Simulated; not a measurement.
CsI (Fm-3m) from a database structure at its r2SCAN geometry, run in a PAW code at 4 levels of theory. Calculated for a static, non-magnetic cell.

The PBE+SOC input:
```yaml
crystal:
  lattice:
    - [11.0114166436, 0.0, 0.0]
    - [0.0, 5.5048992757, 0.0]
    - [0.0, 0.0, 7.7858747398]
  atoms:
    - { symbol: Cs, position: [0.1250370757, 0.25, 0.2499948467] }
    - { symbol: Cs, position: [0.6250370757, 0.25, 0.2500051533] }
    - { symbol: Cs, position: [0.8749629243, 0.75, 0.7500051533] }
    - { symbol: Cs, position: [0.3749629243, 0.75, 0.7499948467] }
    - { symbol: I, position: [0.1249569169, 0.25, 0.7499870627] }
    - { symbol: I, position: [0.6249569169, 0.25, 0.7500129373] }
    - { symbol: I, position: [0.8750430831, 0.75, 0.2500129373] }
    - { symbol: I, position: [0.3750430831, 0.75, 0.2499870627] }
kpoints:
  mp_grid: { grid: [2, 6, 4] }
  band_path:
    path:
      - [0.0, 0.0, 0.0]
      - [0.0, -0.5, 0.0]
      - [0.0, -0.5, -0.5]
      - [0.0, 0.0, -0.5]
    npoints: 1
hamiltonian:
  xc: pbe
scf:
  occupations: { method: fixed }
  n_extra_bands: 12
magnetization:
  noncollinear: true
  spin_orbit: true
output:
  forces: true
  stress: true
  eigenvalues: true
```

Main results, then, where recorded, the levels near the gap in eV from the Fermi energy (columns number the bands from 0), one row a point of the path (Γ, X, S, Y):
```
Crystal: 8 atoms, lattice volume = 471.954 Å³
Symmetry: 8 space group operations + 8 with time reversal
Magnetic group: BNS 62.442 (UNI 540)
```
```
Basis set: ecut = 420 eV, 9185 PW (Γ)
k-points: 24 of 48
SCF 1 converged in 9 iterations: F = -52776.418955 eV  dr2 = 1.81e-8
Free energy (F): -52776.418955 eV
Fermi energy:    2.154950 eV
--- Stress (GPa, compression-positive) ---
        0.235022       0.000000       0.000000
        0.000000       0.235186       0.000000
        0.000000       0.000000       0.234654
  P = ⅓ Tr σ = 0.2350 GPa (2.350 kbar)
```
```tsv
band_94	band_95	band_96	band_97	band_98	band_99	band_100	band_101	band_102	band_103	band_104	band_105	band_106	band_107	band_108	band_109
-0.266	-0.266	-0.265	-0.265	-0.093	-0.093	0.000	0.000	0.000	0.000	3.614	3.614	4.172	4.172	5.354	5.354
-0.323	-0.323	-0.265	-0.265	-0.265	-0.265	-0.093	-0.093	-0.093	-0.093	4.172	4.172	4.172	4.172	5.412	5.412
-0.371	-0.371	-0.369	-0.369	-0.369	-0.369	-0.299	-0.299	-0.299	-0.299	5.369	5.369	5.369	5.369	5.427	5.427
-0.374	-0.374	-0.369	-0.369	-0.369	-0.369	-0.066	-0.066	-0.066	-0.066	4.623	4.623	4.623	4.623	4.635	4.635
```

PBE+SOC gives a direct gap of 3.61 eV at Γ.

r2SCAN. Against the first input these blocks differ (the band path and keys that only write files left aside):
```yaml
hamiltonian:
  xc: r2scan
scf:
  occupations: { method: fixed }
  n_extra_bands: 6
```
(magnetization left out)

```
Basis set: ecut = 500 eV, 11977 PW (Γ)
k-points: 24 of 48
SCF 1 converged in 7 iterations: F = -52869.993375 eV  dr2 = 4.90e-9
Free energy (F): -52869.993375 eV
Fermi energy:    1.514221 eV
--- Stress (GPa, compression-positive) ---
        0.007848       0.000000       0.000000
        0.000000       0.008099       0.000000
        0.000000       0.000000       0.007433
  P = ⅓ Tr σ = 0.0078 GPa (0.078 kbar)
```
```tsv
band_47	band_48	band_49	band_50	band_51	band_52	band_53	band_54
-0.096	-0.096	0.000	0.000	0.000	4.478	4.860	6.174
-0.164	-0.096	-0.096	-0.096	-0.096	4.860	4.860	6.212
-0.324	-0.221	-0.221	-0.221	-0.221	6.130	6.130	6.130
-0.324	-0.065	-0.065	-0.065	-0.065	5.357	5.357	5.517
```

r2SCAN gives a direct gap of 4.48 eV at Γ. The mean stress is close to zero (0.01 GPa).

HSE06. Against the first input these blocks differ (the band path and keys that only write files left aside):
```yaml
kpoints:
  mp_grid: { grid: [2, 4, 2] }
hamiltonian:
  xc: hse06
scf:
  occupations: { method: fixed }
  n_extra_bands: 6
```
(magnetization left out)

```
Basis set: ecut = 420 eV, 9185 PW (Γ)
k-points: 12 of 16
SCF 1 stopped early in 2 iterations: F = -52747.235512 eV  dr2 = 1.54e-4
Exchange kernel: α = 0.2500, screened, ω = 0.2079 Å⁻¹, Wigner–Seitz truncation, v(0) = 1041.6008 eV·Å³, q-mesh 2×4×2
SCF 2 stopped early in 5 iterations: F = -52786.443443 eV  dr2 = 2.41e-6
hybrid outer 1: dexx = +1.086e-2 eV, tail = 3.32e-5 eV
SCF 3 converged in 4 iterations: F = -52786.443463 eV  dr2 = 7.13e-10
hybrid outer 2: dexx = +3.039e-7 eV, tail = 7.07e-9 eV, Δε = 2.52e-3 eV, ΔF = 1.90e-4 eV/Å
Free energy (F): -52786.443463 eV
Fermi energy:    1.134981 eV
--- Stress (GPa, compression-positive) ---
        0.104642       0.000000       0.000000
        0.000000       0.105348       0.000000
        0.000000       0.000000       0.204136
  P = ⅓ Tr σ = 0.1380 GPa (1.380 kbar)
```
```tsv
band_47	band_48	band_49	band_50	band_51	band_52	band_53	band_54
-0.102	-0.102	-0.002	0.000	0.000	4.885	5.419	6.702
-0.170	-0.104	-0.104	-0.102	-0.102	5.419	5.419	6.744
-0.342	-0.228	-0.228	-0.228	-0.228	6.698	6.698	6.698
-0.342	-0.068	-0.068	-0.067	-0.067	5.910	5.910	5.927
```

The HSE06 gap is direct at Γ: 4.89 eV. The mean stress, +0.1 GPa, is small, and the program warns that its thresholds are loose for a hybrid's stress.

**Question.** Another run on the same cell gave
```
Basis set: ecut = 420 eV, 9185 PW (Γ)
k-points: 12 of 16
SCF 1 stopped early in 2 iterations: F = -52747.235651 eV  dr2 = 1.55e-4
SCF 2 stopped early in 6 iterations: F = -52778.940915 eV  dr2 = 1.02e-6
hybrid outer 1: dexx = +1.639e-2 eV, tail = 3.56e-5 eV
SCF 3 converged in 3 iterations: F = -52778.940893 eV  dr2 = 4.36e-9
hybrid outer 2: dexx = +5.182e-7 eV, tail = 1.81e-8 eV, Δε = 3.11e-3 eV, ΔF = 8.37e-5 eV/Å
Free energy (F): -52778.940893 eV
Fermi energy:    0.759460 eV
--- Stress (GPa, compression-positive) ---
        0.092106       0.000000       0.000000
        0.000000       0.092833       0.000000
        0.000000       0.000000       0.189782
  P = ⅓ Tr σ = 0.1249 GPa (1.249 kbar)
```
```tsv
band_47	band_48	band_49	band_50	band_51	band_52	band_53	band_54
-0.108	-0.107	-0.005	0.000	0.000	5.588	6.139	7.438
-0.180	-0.112	-0.112	-0.107	-0.107	6.139	6.139	7.470
-0.354	-0.239	-0.239	-0.239	-0.239	7.429	7.429	7.429
-0.354	-0.071	-0.071	-0.071	-0.071	6.635	6.635	6.643
```
Which level of theory gave it?

**Answer.** It is PBE0, judged by the exchange loop and the size of the gap (a near hybrid could fit too), on 2×4×2; the blocks that differ from the first input, but for the band path:
```yaml
kpoints:
  mp_grid: { grid: [2, 4, 2] }
hamiltonian:
  xc: pbe0
scf:
  occupations: { method: fixed }
  n_extra_bands: 6
```
(magnetization left out)
With PBE0 the gap is 5.59 eV and direct, at Γ. The mean stress, +0.1 GPa, is small, and the program warns that its thresholds are loose for a hybrid's stress.

Small level splittings and stresses of the hybrids carry the error of their coarser meshes.

Totals of different functionals, or with and without spin-orbit coupling, can't be compared.

Only the levels marked +SOC include spin-orbit coupling.

Cost: 7 timed runs behind this (inputs of 8 atoms) needed 26 s to 6 min of wall time each (median 71 s), on 4 threads of Arm Neoverse V2. Among them: PBE relaxation, 26 s; PBE band structure, 29 s; r2SCAN single point, 29 s; r2SCAN relaxation, 71 s; PBE0 single point, 5.8 min; HSE06 single point, 6 min. Launch command: `dft run input.yaml --threads 4 --pin off --max-ram 5529MiB --backend cpu --events-out ev --progress --plain --runs-dir out`. This isn't a like-for-like benchmark. The hosts were shared, so the times are rough. The program was a development build.
